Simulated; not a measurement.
# SnAu5 (P1): convergence with wavefunction cutoff

Aim: find how far wavefunction cutoff must go before the results for SnAu5 settle, at PBEsol. This setting moves, with any that are tied to it; all else stays.

Everything below comes from runs of the program. Logs are shortened: lines on timing, memory, paths and dates and some standing lists are left out, and cuts for length are marked.

## Step 1: The cell of the first run

The typed cell holds 6 atoms: a = 5.610 Å, b = 5.610 Å, c = 5.610 Å, α = 53.98°, β = 53.98°, γ = 53.98°.

The cell isn't the ideal one: atoms moved at random, drawn with an rms of 0.05 Å.

## Step 2: With wavefunction cutoff 400 eV

File input.yaml:

```yaml
crystal:
  lattice:
    - [2.546, 1.4699337854, 4.7776666667]
    - [-2.546, 1.4699337854, 4.7776666667]
    - [0.0, -2.9398675707, 4.7776666667]
  atoms:
    - { symbol: Au, position: [0.178666, 0.832714, 0.491166] }
    - { symbol: Au, position: [0.813749, 0.503597, 0.173935] }
    - { symbol: Au, position: [0.483905, 0.182843, 0.828271] }
    - { symbol: Au, position: [0.316992, 0.339123, 0.32997] }
    - { symbol: Au, position: [0.663523, 0.680942, 0.671595] }
    - { symbol: Sn, position: [0.005752, 0.006953, -0.007592] }
hamiltonian:
  xc: pbesol
  pseudopotentials: { kind: paw, level: accurate }
kpoints:
  mp_grid: { grid: [5, 5, 5] }
scf:
  occupations: { method: fermi_dirac, width: 0.05 }
output:
  forces: true
  stress: true
  eigenvalues: true
basis:
  ecutwfc: "400 eV"
```

Potentials or basis: built-in PAW earlier set.

Command:

```sh
dft run input.yaml --threads 2 --pin off --max-ram 5632MiB --backend cpu --events-out ev --progress --plain --runs-dir out
```

Wall time 26 s (2 threads of Arm Neoverse V2, shared host); peak memory 0.58 GiB.

Results:

| Property | Result |
| --- | --- |
| Free energy | -74835.6545 eV |
| Pressure | 0.8 GPa |
| Largest force | 0.418 eV/Å |
| Band gap on the k mesh | none (metal or under the smearing width) |

## Step 3: With wavefunction cutoff 500 eV

Edit input.yaml of step 2 so:

```diff
@@ -24,2 +24,2 @@
 basis:
-  ecutwfc: "400 eV"
+  ecutwfc: "500 eV"
```

Potentials or basis: built-in PAW earlier set.

Command:

```sh
dft run input.yaml --threads 2 --pin off --max-ram 5632MiB --backend cpu --events-out ev --progress --plain --runs-dir out
```

Wall time 30 s (2 threads of Arm Neoverse V2, shared host); peak memory 0.7 GiB.

What came out:

```yaml
Free_energy: -74839.6056 eV
Pressure: 0.6 GPa
Largest_force: 0.391 eV/Å
Band_gap_on_the_k_mesh: none (metal or under the smearing width)
```

## Step 4: With wavefunction cutoff 600 eV

Edit input.yaml of step 3 so:

```diff
@@ -24,2 +24,2 @@
 basis:
-  ecutwfc: "500 eV"
+  ecutwfc: "600 eV"
```

Command:

```sh
dft run input.yaml --threads 2 --pin off --max-ram 5632MiB --backend cpu --events-out ev --progress --plain --runs-dir out
```

Wall time 45 s (2 threads of Arm Neoverse V2, shared host); peak memory 0.81 GiB.

Results:

```
Free energy            : -74839.7733 eV
Pressure               : 0.6 GPa
Largest force          : 0.394 eV/Å
Band gap on the k mesh : none (metal or under the smearing width)
```

## Step 5: With wavefunction cutoff 700 eV

Edit input.yaml of step 4 so:

```diff
@@ -24,2 +24,2 @@
 basis:
-  ecutwfc: "600 eV"
+  ecutwfc: "700 eV"
```

Command:

```sh
dft run input.yaml --threads 2 --pin off --max-ram 5632MiB --backend cpu --events-out ev --progress --plain --runs-dir out
```

Run time: 57 s. Hardware: 2 threads of Arm Neoverse V2, shared host; peak memory 0.96 GiB.

What came out:

```
Free energy            : -74839.7747 eV
Pressure               : 0.6 GPa
Largest force          : 0.394 eV/Å
Band gap on the k mesh : none (metal or under the smearing width)
```

## Step 6: With wavefunction cutoff 850 eV

Edit input.yaml of step 5 so:

```diff
@@ -24,2 +24,2 @@
 basis:
-  ecutwfc: "700 eV"
+  ecutwfc: "850 eV"
```

Potentials or basis: built-in PAW earlier set.

Command:

```sh
dft run input.yaml --threads 2 --pin off --max-ram 5632MiB --backend cpu --events-out ev --progress --plain --runs-dir out
```

Wall time 80 s (2 threads of Arm Neoverse V2, shared host); peak memory 1.2 GiB.

Results (log left out):

```
Free energy            : -74839.7752 eV
Pressure               : 0.6 GPa
Largest force          : 0.394 eV/Å
Band gap on the k mesh : none (metal or under the smearing width)
```

## Step 7: With wavefunction cutoff 1000 eV

Edit input.yaml of step 6 so:

```diff
@@ -24,2 +24,2 @@
 basis:
-  ecutwfc: "850 eV"
+  ecutwfc: "1000 eV"
```

Command:

```sh
dft run input.yaml --threads 2 --pin off --max-ram 5632MiB --backend cpu --events-out ev --progress --plain --runs-dir out
```

It took 1.7 min on 2 threads of Arm Neoverse V2, shared host; peak memory 1.4 GiB.

The run converged. Its results:

* Free energy: -74839.7758 eV
* Pressure: 0.6 GPa
* Largest force: 0.394 eV/Å
* Band gap on the k mesh: none (metal or under the smearing width)

## Step 8: With wavefunction cutoff 1200 eV

Edit input.yaml of step 7 so:

```diff
@@ -24,2 +24,2 @@
 basis:
-  ecutwfc: "1000 eV"
+  ecutwfc: "1200 eV"
```

Command:

```sh
dft run input.yaml --threads 2 --pin off --max-ram 5632MiB --backend cpu --events-out ev --progress --plain --runs-dir out
```

Run time: 2.1 min. Hardware: 2 threads of Arm Neoverse V2, shared host; peak memory 1.8 GiB.

The run converged. Its results:

| Item | Value |
| --- | --- |
| Free energy | -74839.7762 eV |
| Pressure | 0.6 GPa |
| Largest force | 0.394 eV/Å |
| Band gap on the k mesh | none (metal or under the smearing width) |

## Step 9: With wavefunction cutoff 1400 eV

Edit input.yaml of step 8 so:

```diff
@@ -24,2 +24,2 @@
 basis:
-  ecutwfc: "1200 eV"
+  ecutwfc: "1400 eV"
```

Potentials or basis: built-in PAW earlier set.

Command:

```sh
dft run input.yaml --threads 2 --pin off --max-ram 5632MiB --backend cpu --events-out ev --progress --plain --runs-dir out
```

Wall time 2.8 min (2 threads of Arm Neoverse V2, shared host); peak memory 2.2 GiB.

The run converged. Its results:

- Free energy: -74839.7765 eV
- Pressure: 0.6 GPa
- Largest force: 0.394 eV/Å
- Band gap on the k mesh: none (metal or under the smearing width)

## Step 10: With wavefunction cutoff 1700 eV

Edit input.yaml of step 9 so:

```diff
@@ -24,2 +24,2 @@
 basis:
-  ecutwfc: "1400 eV"
+  ecutwfc: "1700 eV"
```

Potentials or basis: built-in PAW earlier set.

Command:

```sh
dft run input.yaml --threads 2 --pin off --max-ram 5632MiB --backend cpu --events-out ev --progress --plain --runs-dir out
```

What it wrote:

```text
Warning: RAYON_NUM_THREADS=2 ignored (pool sized by the plan → 2); use --threads N
Engine: dft, aarch64-unknown-linux-gnu
Pseudopotentials: kind: paw, level: accurate
Pseudopotential: Au, paw, valence charge 19, recommended cutoff 864 eV (high), Au.paw
Pseudopotential: Sn, paw, valence charge 22, recommended cutoff 770 eV (high), Sn.paw
Functional definition: PBEsol
  exchange = pbesol_x
  correlation = pbesol_c
[... 57 lines left out ...]
  atom   5  Au     0.11292569     0.10105489    -0.14192189
  atom   6  Sn    -0.15833028    -0.20279204    -0.29823014
  max |Σ_I F_I| component: 7.09e-6 eV/Å
--- Stress (GPa, compression-positive) ---
        1.818292       0.304318      -0.039290
        0.304318       2.168036      -0.013395
       -0.039290      -0.013395      -2.146849
  P = ⅓ Tr σ = 0.6132 GPa (6.132 kbar)
--- Band table (eV; the first three rows and the last of 63) ---
  k-point 0: bands = ["-109.5652", "-85.9616", "-85.9551", "-85.8595", "-85.8515", "-85.8326", "-65.3932", "-65.3900", "-65.3885", "-37.3293", "-37.3200", "-37.3167", "-37.2697", "-37.2590", "-37.2506", "-37.2088", "-37.2045", "-37.1856", "-37.1679", "-37.1614", "-37.1503", "-37.1209", "-37.0707", "-37.0661", "-1.7535", "-1.7452", "-1.7437", "-1.7402", "-1.7384", "8.8478", "12.4092", "13.6717", "13.7083", "13.7129", "13.8879", "13.9759", "14.1715", "14.7863", "14.9215", "14.9320", "15.0141", "15.0384", "15.1557", "15.3449", "15.3956", "15.6366", "15.7251", "15.7315", "16.0564", "16.1257", "16.8109", "16.8672", "17.1138", "17.2693", "17.3187", "17.6686", "19.1550", "21.0360", "21.2196", "21.5526", "22.0374", "22.3440", "22.5722", "23.8108", "23.8459", "24.3005", "24.5430", "25.6923", "25.9004", "31.8940", "32.2147"]
  k-point 1: bands = ["-109.5652", "-85.9614", "-85.9553", "-85.8592", "-85.8518", "-85.8328", "-65.3932", "-65.3900", "-65.3885", "-37.3314", "-37.3173", "-37.3085", "-37.2711", "-37.2589", "-37.2504", "-37.2141", "-37.2081", "-37.1877", "-37.1675", "-37.1520", "-37.1435", "-37.1155", "-37.0816", "-37.0740", "-1.7523", "-1.7462", "-1.7452", "-1.7413", "-1.7378", "9.2238", "12.5477", "13.1680", "13.4016", "13.6163", "13.8022", "14.1937", "14.2955", "14.4928", "14.7361", "14.8438", "15.0420", "15.1233", "15.2200", "15.3902", "15.5936", "15.6901", "15.7726", "15.9226", "15.9570", "16.1273", "16.3994", "16.9031", "17.1175", "17.2037", "17.3821", "18.4589", "18.8976", "19.8504", "20.1774", "21.5511", "21.7372", "22.3051", "22.8167", "22.8503", "24.0188", "25.5518", "26.8544", "27.5732", "27.9011", "29.7795", "31.8714"]
  k-point 2: bands = ["-109.5652", "-85.9609", "-85.9558", "-85.8587", "-85.8521", "-85.8330", "-65.3932", "-65.3900", "-65.3885", "-37.3355", "-37.3095", "-37.2903", "-37.2777", "-37.2635", "-37.2470", "-37.2230", "-37.2072", "-37.1882", "-37.1632", "-37.1519", "-37.1330", "-37.1065", "-37.0998", "-37.0856", "-1.7522", "-1.7487", "-1.7450", "-1.7426", "-1.7371", "10.1512", "12.0277", "13.0355", "13.2007", "13.4592", "13.7654", "13.9916", "14.2079", "14.4051", "14.5123", "14.7204", "14.9262", "14.9893", "15.1858", "15.4865", "15.5873", "15.8048", "15.9074", "16.1560", "16.2481", "16.4662", "16.6925", "16.8343", "17.0658", "17.1787", "17.5712", "17.6444", "18.4443", "19.0444", "19.5711", "20.5627", "21.2312", "22.5534", "23.1286", "24.4594", "25.6247", "26.6905", "28.3202", "29.3041", "29.5608", "30.3438", "30.5411"]
  k-point 62: bands = ["-109.5652", "-85.9608", "-85.9558", "-85.8589", "-85.8519", "-85.8330", "-65.3932", "-65.3900", "-65.3885", "-37.3303", "-37.3070", "-37.2829", "-37.2760", "-37.2616", "-37.2471", "-37.2247", "-37.2054", "-37.1893", "-37.1797", "-37.1587", "-37.1273", "-37.1089", "-37.1004", "-37.0831", "-1.7519", "-1.7485", "-1.7449", "-1.7410", "-1.7384", "10.4983", "12.0892", "12.9270", "13.1740", "13.4270", "13.8432", "13.9195", "14.1441", "14.2374", "14.5267", "14.6222", "14.7652", "14.9971", "15.1311", "15.3018", "15.5699", "15.7457", "16.0968", "16.1361", "16.3302", "16.4117", "16.6280", "16.7796", "17.2380", "17.3377", "17.4098", "17.5303", "17.9012", "18.5635", "19.4997", "21.2663", "22.3056", "22.8822", "23.4232", "24.5007", "25.9873", "26.5402", "28.3461", "29.1593", "30.0149", "30.2286", "30.7650"]
```

Run time: 3.7 min. Hardware: 2 threads of Arm Neoverse V2, shared host; peak memory 2.8 GiB.

Results:

```yaml
Free_energy: -74839.7766 eV
Pressure: 0.6 GPa
Largest_force: 0.394 eV/Å
Band_gap_on_the_k_mesh: none (metal or under the smearing width)
```

## Step 11: The series at a glance

```csv
wavefunction cutoff,"energy less the tightest run, at zero smearing (meV/atom)",pressure (GPa),largest force (eV/Å),SCF cycles,CPU time (s),peak memory (GiB)
400 eV,687.01,0.77,0.418,9,52,0.58
500 eV,28.50,0.56,0.391,9,60,0.7
600 eV,0.56,0.61,0.394,10,89,0.81
700 eV,0.32,0.61,0.394,10,110,0.96
850 eV,0.24,0.61,0.394,10,160,1.2
1000 eV,0.14,0.61,0.394,10,200,1.4
1200 eV,0.07,0.61,0.394,10,250,1.8
1400 eV,0.03,0.61,0.394,10,340,2.2
1700 eV,0.00,0.61,0.394,10,440,2.8
```

Against the tightest run, the energy stays within 1 meV/atom from 600 eV on; the pressure stays within 0.1 GPa from 500 eV on; the largest force stays within 0.005 eV/Å from 500 eV on. The tightest run that finished is the yardstick and may itself not be fully converged.

Caveats: the PAW data sets come from PBE, with cores solved anew for the run's functional, which leaves a small shift of forces and pressure.
